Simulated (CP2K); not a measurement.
# GaAs (F-43m) in CP2K: further runs, part 2 of 2

CP2K 2026.2.

## Step 3: Single point, PBE

Input file gaas_scf.inp:

```
&GLOBAL
  PROJECT gaas_scf
  RUN_TYPE ENERGY_FORCE
  PRINT_LEVEL LOW
&END GLOBAL
&FORCE_EVAL
  METHOD QS
  STRESS_TENSOR ANALYTICAL
  &DFT
    BASIS_SET_FILE_NAME BASIS_MOLOPT_UZH
    POTENTIAL_FILE_NAME POTENTIAL_UZH
    &MGRID
      CUTOFF 450
      REL_CUTOFF 60
      NGRIDS 5
    &END MGRID
    &QS
      METHOD GPW
      EPS_DEFAULT 1.0E-10
    &END QS
    &KPOINTS
      SCHEME MONKHORST-PACK 8 8 8
      GAMMA_CENTERED T
      SYMMETRY T
      SYMMETRY_BACKEND SPGLIB
    &END KPOINTS
    &SCF
      SCF_GUESS ATOMIC
      EPS_SCF 1.0E-6
      MAX_SCF 100
      ADDED_MOS 10
      CHOLESKY OFF
      EPS_EIGVAL 1.0E-7
      &DIAGONALIZATION ON
        ALGORITHM STANDARD
      &END DIAGONALIZATION
      &MIXING ON
        METHOD BROYDEN_MIXING
        ALPHA 0.4
        BETA 1.5
        NBUFFER 8
      &END MIXING
      &SMEAR ON
        METHOD GAUSSIAN
        SIGMA [eV] 0.026000000000000002
      &END SMEAR
    &END SCF
    &XC
      &XC_FUNCTIONAL
        &GGA_X_PBE
        &END GGA_X_PBE
        &GGA_C_PBE
        &END GGA_C_PBE
      &END XC_FUNCTIONAL
    &END XC
    &PRINT
      &KPOINTS ON
      &END KPOINTS
      &MULLIKEN ON
      &END MULLIKEN
      &MO ON
        ENERGIES T
        OCCUPATION_NUMBERS T
        &EACH
          QS_SCF 0
        &END EACH
        ADD_LAST NUMERIC
      &END MO
      &LOWDIN ON
      &END LOWDIN
      &HIRSHFELD ON
        SHAPE_FUNCTION DENSITY
      &END HIRSHFELD
      &E_DENSITY_CUBE ON
        STRIDE 1
      &END E_DENSITY_CUBE
      &V_HARTREE_CUBE ON
        STRIDE 1
      &END V_HARTREE_CUBE
      &ELF_CUBE ON
        STRIDE 1
      &END ELF_CUBE
    &END PRINT
  &END DFT
  &SUBSYS
    &CELL
      A 3.9977696088 0.0000000000 0.0000000000
      B 1.9988848044 3.4621700397 0.0000000000
      C 1.9988848044 1.1540566799 3.2641652169
      PERIODIC XYZ
    &END CELL
    &COORD
      As  5.9966544132 3.4621700397 2.4481239127
      Ga  0.0000000000 0.0000000000 0.0000000000
    &END COORD
    &KIND As
      BASIS_SET TZVP-MOLOPT-PBE-GTH-q5
      POTENTIAL GTH-PBE-q5
    &END KIND
    &KIND Ga
      BASIS_SET TZVP-MOLOPT-PBE-GTH-q13
      POTENTIAL GTH-PBE-q13
    &END KIND
    &PRINT
      &ATOMIC_COORDINATES ON
      &END ATOMIC_COORDINATES
      &CELL ON
      &END CELL
      &SYMMETRY ON
      &END SYMMETRY
    &END PRINT
  &END SUBSYS
  &PRINT
    &FORCES ON
    &END FORCES
    &STRESS_TENSOR ON
    &END STRESS_TENSOR
  &END PRINT
&END FORCE_EVAL
```

Potentials or basis: POTENTIAL_UZH As GTH-PBE-q5, Ga GTH-PBE-q13; TZVP-MOLOPT-PBE-GTH basis.

On the command line:

```
$ OMP_NUM_THREADS=1 cp2k.psmp -i gaas_scf.inp -o gaas_scf.out
```

gaas_scf.out:

```text

 CP2K| version string:                                       CP2K version 2026.2
 CP2K| Input file name                                              gaas_scf.inp

 GLOBAL| Force Environment number                                              1
 GLOBAL| Basis set file name                                    BASIS_MOLOPT_UZH
 GLOBAL| Potential file name                                       POTENTIAL_UZH
 GLOBAL| MM Potential file name                                     MM_POTENTIAL
 GLOBAL| Coordinate file name                                      __STD_INPUT__
 GLOBAL| Method name                                                        CP2K
 GLOBAL| Project name                                                   gaas_scf
 GLOBAL| Run type                                                   ENERGY_FORCE
 GLOBAL| FFT library                                                       FFTW3
 GLOBAL| Diagonalization library                                       ScaLAPACK
 GLOBAL| Cholesky decomposition library                                ScaLAPACK
 GLOBAL| DGEMM library                                                      BLAS
 GLOBAL| Direct generalized diagonalization requested                          F
 GLOBAL| Matrix multiplication library                                 ScaLAPACK
 GLOBAL| Global print level                                                  LOW
 GLOBAL| Total number of message passing processes                             1
 GLOBAL| Number of threads for this process                                    1
 GLOBAL| CPU model name                                                  UNKNOWN

 CELL| Volume [angstrom^3]:                                            45.179174
 CELL| Vector a [angstrom]:       3.998     0.000     0.000   |a| =     3.997770
 CELL| Vector b [angstrom]:       1.999     3.462     0.000   |b| =     3.997770
 CELL| Vector c [angstrom]:       1.999     1.154     3.264   |c| =     3.997770
 CELL| Angle (b,c), alpha [degree]:                                    60.000000
 CELL| Angle (a,c), beta  [degree]:                                    60.000000
 CELL| Angle (a,b), gamma [degree]:                                    60.000000
 CELL| Numerically orthorhombic:                                              NO
 CELL| Periodicity                                                           XYZ

 CELL_REF| Volume [angstrom^3]:                                        45.179174
 CELL_REF| Vector a [angstrom     3.998     0.000     0.000   |a| =     3.997770
 CELL_REF| Vector b [angstrom     1.999     3.462     0.000   |b| =     3.997770
 CELL_REF| Vector c [angstrom     1.999     1.154     3.264   |c| =     3.997770
 CELL_REF| Angle (b,c), alpha [degree]:                                60.000000
 CELL_REF| Angle (a,c), beta  [degree]:                                60.000000
 CELL_REF| Angle (a,b), gamma [degree]:                                60.000000
 CELL_REF| Numerically orthorhombic:                                          NO
 CELL_REF| Periodicity                                                       XYZ

 GENERATE|  Preliminary Number of Bonds generated:                             0
 GENERATE|  Achieved consistency in connectivity generation.

 *******************************************************************************
 *******************************************************************************
 **            Copyright (C) by CP2K developers group (2000-2026)             **
 *******************************************************************************

 TOTAL NUMBERS AND MAXIMUM NUMBERS

  Total number of            - Atomic kinds:                                   2
                             - Atoms:                                          2
                             - Shell sets:                                     2
                             - Shells:                                        17
                             - Primitive Cartesian functions:                 10
                             - Cartesian basis functions:                     58
                             - Spherical basis functions:                     51

[... 100 lines left out ...]
     7 Broy./Diag. 0.40E+00     0.00155901       -80.9281563316 -9.68E-04
     8 Broy./Diag. 0.40E+00     0.00040956       -80.9310655840 -2.91E-03
     9 Broy./Diag. 0.40E+00     0.00013361       -80.9319664488 -9.01E-04
    10 Broy./Diag. 0.40E+00     0.00000850       -80.9319717656 -5.32E-06
    11 Broy./Diag. 0.40E+00     0.00008719       -80.9319432913  2.85E-05
    12 Broy./Diag. 0.40E+00     0.00000631       -80.9319280934  1.52E-05
    13 Broy./Diag. 0.40E+00     0.00000370       -80.9319163443  1.17E-05
    14 Broy./Diag. 0.40E+00     0.00000086       -80.9319153006  1.04E-06

  *** SCF run converged in    14 steps ***

  Electronic density on regular grids:        -17.9999999662        0.0000000338
  Core density on regular grids:               17.9999999977       -0.0000000023
  Total charge density on r-space grids:        0.0000000315
  Total charge density g-space grids:           0.0000000315

  Overlap energy of the core charge distribution:               0.00000000546787
  Self energy of the core charge distribution:               -110.84104255844619
  Core Hamiltonian energy:                                     32.33842635188054
  Hartree energy:                                               9.38257869182647
  Exchange-correlation energy:                                -11.81187779135987
  Smearing free energy correction:                             -0.00000000000000
  Fermi energy:                                                 0.16959920000448

  Total energy:                                               -80.93191530063119
  Total energy (extrapolated to sigma->0):                    -80.93191530063119

 MO| EIGENVALUES AND OCCUPATION NUMBERS FOR K POINT 1
 MO|
 MO|  Index      Eigenvalue [a.u.]        Eigenvalue [eV]             Occupation
 MO|      1              -0.391032             -10.640521               2.000000
 MO|      2              -0.387954             -10.556763               2.000000
 MO|      3              -0.387954             -10.556763               2.000000
 MO|      4              -0.385584             -10.492288               2.000000
 MO|      5              -0.385584             -10.492287               2.000000
 MO|      6              -0.260265              -7.082177               2.000000
[... 349 lines left out ...]
 MO|     18               0.756405              20.582826               0.000000
 MO|     19               0.796818              21.682529               0.000000
 MO| Sum:                                                              18.000000
 MO| E(Fermi):            0.169599 a.u.          4.615029 eV
 MO| Band gap:            0.177509 a.u.          4.830279 eV

 [... the levels of further k-points ...]

 The electron density is written in Cube    file format to the file:

 gaas_scf-ELECTRON_DENSITY-1_0.cube

 !-----------------------------------------------------------------------------!
                     Mulliken Population Analysis

 #  Atom  Element  Kind  Atomic population                           Net charge
       1     As       1          4.658685                              0.341315
       2     Ga       2         13.341315                             -0.341315
 # Total charge                             18.000000                  0.000000

 !-----------------------------------------------------------------------------!

 !-----------------------------------------------------------------------------!
                           Hirshfeld Charges

  #Atom  Element  Kind  Ref Charge     Population                    Net charge
      1       As     1       5.000          5.132                        -0.132
      2       Ga     2      13.000         12.868                         0.132

  Total Charge                                                           -0.000
 !-----------------------------------------------------------------------------!

 LOWDIN POPULATION ANALYSIS

 #  Atom  Element  Kind  Atomic population                           Net charge
       1     As       1          4.012492                              0.987508
       2     Ga       2         13.987508                             -0.987508
 # Total charge                             18.000000                 -0.000000

               ----- ELF is computed on the real space grid -----

 ELF is written in Cube    file format to the file:

 gaas_scf-ELF_S1-1_0.cube

 ENERGY| Total FORCE_EVAL ( QS ) energy [hartree]            -80.931914605311675

 FORCES| Atomic forces [hartree/bohr]
 FORCES|   Atom     x               y               z               |f|
 FORCES|      1 -5.30862764E-05 -3.06520763E-05 -2.16840330E-05   6.50223024E-05
 FORCES|      2 -4.52382759E-05 -2.61156282E-05 -1.84564581E-05   5.54000766E-05
 FORCES| Sum    -9.83245523E-05 -5.67677045E-05 -4.01404912E-05
 FORCES| Total atomic force                                       1.20422377E-04

 STRESS| Analytical stress tensor [bar]
 STRESS|                        x                   y                   z
 STRESS|      x        4.00222755004E+04   5.81029580384E+02   4.10480577249E+02
 STRESS|      y        5.81029580384E+02   3.93515731997E+04   2.37428873279E+02
 STRESS|      z        4.10480577249E+02   2.37428873279E+02   3.91842625537E+04
 STRESS| 1/3 Trace                                             3.95193704179E+04
 STRESS| Determinant                                           6.16908411879E+13

 STRESS| Eigenvectors and eigenvalues of the analytical stress tensor [bar]
 STRESS|                        1                   2                   3
 STRESS| Eigenvalues   3.90159080893E+04   3.90167543382E+04   4.05254488264E+04
 STRESS|      x          -0.328973672343     -0.474585436974      0.816422063591
 STRESS|      y           0.854219745513      0.219027655725      0.471524667863
 STRESS|      z          -0.402597751212      0.852523048979      0.333345918947
```

What came out:

* Free energy: -2202.2694 eV
* Pressure: 4.0 GPa
* Band gap on the k mesh: 0.48 eV, direct
* Mulliken charges: As +0.34; Ga -0.34 e
* Hirshfeld charges: As -0.13; Ga +0.13 e

Caveat: Mulliken charges move with the basis; the basis of atomic orbitals isn't converged, which shifts pressures, moduli and gaps; the run breaks the cell's symmetry a little.

## Step 4: Comparison with measurements

Step 2. Against the measured gap of GaAs, 1.418 eV (direct; 300 K; “Evidence of valence band perturbations in GaAsN/GaAs(001): A combined variable-angle spectroscopic ellipsometry and modulated photoreflectance investigation”, 2008, arxiv:0805.2212), the calculated 0.48 eV is off by -0.94 eV. 3 values of this kind are on record (1.412 to 1.51 eV); this one was drawn at random among those near their median, those with a stated uncertainty first. Spin-orbit coupling on As, Ga is left out. The value is that of PBE in an atomic basis (POTENTIAL_UZH As GTH-PBE-q5, Ga GTH-PBE-q13; TZVP-MOLOPT-PBE-GTH basis), whose error adds to the functional's, on a finite k mesh, which can miss the band edges, without temperature or zero-point motion. Semilocal functionals fall short of measured gaps as a rule.

Step 3. A measured gap of GaAs is 1.412 eV (direct; 300 K; “Evidence of valence band perturbations in GaAsN/GaAs(001): A combined variable-angle spectroscopic ellipsometry and modulated photoreflectance investigation”, 2008, arxiv:0805.2212); the calculated 0.48 eV misses it by -0.93 eV. 3 values of this kind are on record (1.412 to 1.51 eV); this one was drawn at random among those near their median, those with a stated uncertainty first. Spin-orbit coupling on As, Ga is left out. The value is that of PBE in an atomic basis (POTENTIAL_UZH As GTH-PBE-q5, Ga GTH-PBE-q13; TZVP-MOLOPT-PBE-GTH basis), whose error adds to the functional's, on a finite k mesh, which can miss the band edges, without temperature or zero-point motion. Semilocal functionals fall short of measured gaps as a rule.
